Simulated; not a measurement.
# SrRh2: a trial structure relaxed

Where does SrRh2 go from the start given, structure reported for this formula (Fd-3m, No. 227)?

The COD entry's cell or inner coordinates are ideal or old and differ from later refinements, so a difference from it is no clean test against experiment.

Program: an electronic-structure code. Level of theory: DFT PBE, scalar-relativistic, plane waves, PAW. These are calculated values, not measurements.

**1. The system as given**

Symmetry: Fd-3m, No. 227, cubic system. The conventional cell has a = 7.695 Å, b = 7.695 Å, c = 7.695 Å, α = 90.00°, β = 90.00°, γ = 90.00°. Sr (site symmetry -43m) is surrounded by 12 Rh at 3.19 Å and 4 Sr at 3.33 Å. Rh (site symmetry -3m) has 6 Rh at 2.72 Å as nearest neighbours.

Structure file:

```xyz
6
Lattice="0.0000 3.8475 3.8475 3.8475 0.0000 3.8475 3.8475 3.8475 0.0000" Properties=species:S:1:pos:R:3 pbc="T T T"
Sr    3.8475    3.8475    3.8475
Sr    5.7713    5.7713    5.7713
Rh    0.9619    0.9619    0.9619
Rh    0.9619    2.8856    2.8856
Rh    2.8856    2.8856    0.9619
Rh    2.8856    0.9619    2.8856
```

**2. Probe: one point at the start**

Contents of input.yaml:

```yaml
crystal:
  lattice:
    - [0.0, 3.8475, 3.8475]
    - [3.8475, 0.0, 3.8475]
    - [3.8475, 3.8475, 0.0]
  atoms:
    - { symbol: Sr, position: [0.5, 0.5, 0.5] }
    - { symbol: Sr, position: [0.75, 0.75, 0.75] }
    - { symbol: Rh, position: [0.125, 0.125, 0.125] }
    - { symbol: Rh, position: [0.625, 0.125, 0.125] }
    - { symbol: Rh, position: [0.125, 0.125, 0.625] }
    - { symbol: Rh, position: [0.125, 0.625, 0.125] }
basis:
  ecutwfc: 420
kpoints:
  mp_grid: { grid: [4, 4, 4] }
hamiltonian:
  xc: pbe
scf:
  occupations: { method: gaussian, width: 0.1 }
  lower_state_search: "off"
output:
  forces: true
  stress: true
  eigenvalues: true
```

The run is started by

```sh
> dft run input.yaml --threads 1 --pin off --max-ram 2560MiB --backend cpu --events-out ev --progress --plain --runs-dir out
```

Log, cut to the lines that bear on the results:

```text
Warning: RAYON_NUM_THREADS=1 ignored (pool sized by the plan → 1); use --threads N
[...]
Pseudopotentials: kind: paw
Pseudopotential: Sr, paw, valence charge 10, recommended cutoff 420 eV (normal), Sr.paw
Pseudopotential: Rh, paw, valence charge 17, recommended cutoff 420 eV (normal), Rh.paw
Functional definition: PBE
[...]
Crystal: 6 atoms, lattice volume = 113.911 Å³
Basis set: ecut = 420 eV, 2229 PW (Γ), exchange–correlation on 80×80×80 points (8 copies of the dense FFT grid, shifted against one another)
Bands: 53, of which v1, the nominal top of the filled ones, is band 44 counted from 1 (43 counted from 0)
Symmetry: 48 space group operations
Space group: Fd-3m (ITA 227), of the structure as read, at distance tolerance 4.8e-5 Å
[...]
SCF converged after 6 iterations
Free energy (F): -32701.285651 eV
[...]
E sigma→0 (E₀):  -32701.269471 eV
Entropy (-TS):   -0.032359 eV (-5.393 meV/atom)
Fermi energy:    15.415139 eV
[...]
--- Forces (eV/Å), atoms counted from 1 ---
  atom   1  Sr    -0.00000000     0.00000000     0.00000000
  atom   2  Sr    -0.00000000     0.00000000     0.00000000
  atom   3  Rh     0.00000000    -0.00000000     0.00000000
  atom   4  Rh     0.00000000    -0.00000000    -0.00000000
  atom   5  Rh     0.00000000    -0.00000000     0.00000000
  atom   6  Rh     0.00000000    -0.00000000    -0.00000000
[...]
--- Stress (GPa, compression-positive) ---
        2.491878      -0.000000      -0.000000
       -0.000000       2.491878      -0.000000
        0.000000       0.000000       2.491878
  P = ⅓ Tr σ = 2.4919 GPa (24.919 kbar)
--- Band table (eV; the first three rows and the last of 8) ---
[...]
```

Wall time 2.1 s (1 thread of Arm Neoverse V2, shared host); peak memory 0.37 GiB.

Read-out: pressure 2.5 GPa, largest force 0.00 eV/Å, gap on this mesh none (metal). The gap decides the next run's mesh: 8×8×8 points.

(Continued in part 2 of 2.)
